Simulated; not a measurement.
**What moves the field gradients of ThS2?**

Cell of run 1: a structure deposited in the COD, atoms as given.

```
Th S
1.0
     7.26300    0.00000    0.00000
     0.00000    4.26700    0.00000
     0.00000    0.00000    8.61700
Th S
4 8
Direct
  0.75000 0.75000 0.12500
  0.25000 0.25000 0.87500
  0.75000 0.25000 0.62500
  0.25000 0.75000 0.37500
  0.15000 0.75000 0.06800
  0.85000 0.25000 0.93200
  0.35000 0.25000 0.56800
  0.65000 0.75000 0.43200
  0.53500 0.75000 0.82000
  0.46500 0.25000 0.18000
  0.96500 0.25000 0.32000
  0.03500 0.75000 0.68000
```

Atom numbers follow the list; atoms alike are taken as one site, whose name carries the number of the first.

Relaxed positions (PBE, cell held):

```
CELL_PARAMETERS angstrom
7.26300 0.00000 0.00000
0.00000 4.26700 0.00000
0.00000 0.00000 8.61700
ATOMIC_POSITIONS crystal
Th 0.75039 0.75000 0.11825
Th 0.24961 0.25000 0.88175
Th 0.74961 0.25000 0.61825
Th 0.25039 0.75000 0.38175
S 0.13939 0.75000 0.07055
S 0.86061 0.25000 0.92945
S 0.36061 0.25000 0.57055
S 0.63939 0.75000 0.42945
S 0.52803 0.75000 0.83441
S 0.47197 0.25000 0.16559
S 0.97197 0.25000 0.33441
S 0.02803 0.75000 0.66559
```

All runs are DFT with the program (plane waves and PAW, scalar-relativistic unless spin–orbit coupling is named, Γ-centred meshes, Fermi–Dirac smearing where given) in this cell.

Run 1: PBE, atoms as given; 420 eV, 4×7×4 k-points, smearing 0.02 eV.
Run 2: PBE, atoms relaxed; 420 eV, 4×7×4 k-points, smearing 0.02 eV.
Run 3: r2SCAN, at the relaxed atoms; 500 eV, 4×7×4 k-points, smearing 0.02 eV.
Run 4: PBE with spin–orbit coupling, at the relaxed atoms; 420 eV, 4×7×4 k-points, smearing 0.02 eV.
Run 5: PBE, gradients read without the response of the cores, at the relaxed atoms; 420 eV, 4×7×4 k-points, smearing 0.02 eV.

**Question.** What does each run give, and what moves the gradients most?

**Answer.** 

```tsv
run	Th V_zz (η)	S5 V_zz (η)	S9 V_zz (η)
1	-22.2 (0.95)	2.48 (0.36)	-3.11 (0.14)
2	-18.94 (0.53)	2.17 (0.34)	-2.74 (0.12)
3	-19.66 (0.52)	2.20 (0.24)	-2.63 (0.10)
4	-19.78 (0.53)	2.22 (0.34)	-2.76 (0.12)
5	-18.23 (0.57)	2.14 (0.34)	-2.71 (0.12)
```

V_zz in 10²¹ V/m². Against run 1, the gradient tensors on these sites move by at most 11.25 in run 2 (Th), 11.20 in run 3 (Th), 11.04 in run 4 (Th), 11.11 in run 5 (Th). Taken one at a time, the positions of the atoms (as given or relaxed) move the tensors on these sites by up to 11.25 (largest principal value of the change, on Th), spin–orbit coupling by 0.85 (Th), the response of the cores by 0.72 (Th), the functional (r2SCAN with its higher cutoff) by 0.71 (Th). On S9 V_xx and V_yy change places between runs (or their axes turn by over 50°), so η hides a larger change.

In run 1 the atoms aren't at the calculated equilibrium (largest force 0.55 eV/Å).

Run times: 5 timed runs behind this (inputs of 12 atoms) took 45 s to 6.2 min of wall time each (median 73 s), on one thread of AMD EPYC 7R43 (Zen 3). Launch command: `dft run input.yaml --threads 1 --pin off --max-ram 3072MiB --backend cpu --events-out ev --progress --plain --runs-dir out`. The hosts were shared, and the program was a development build.
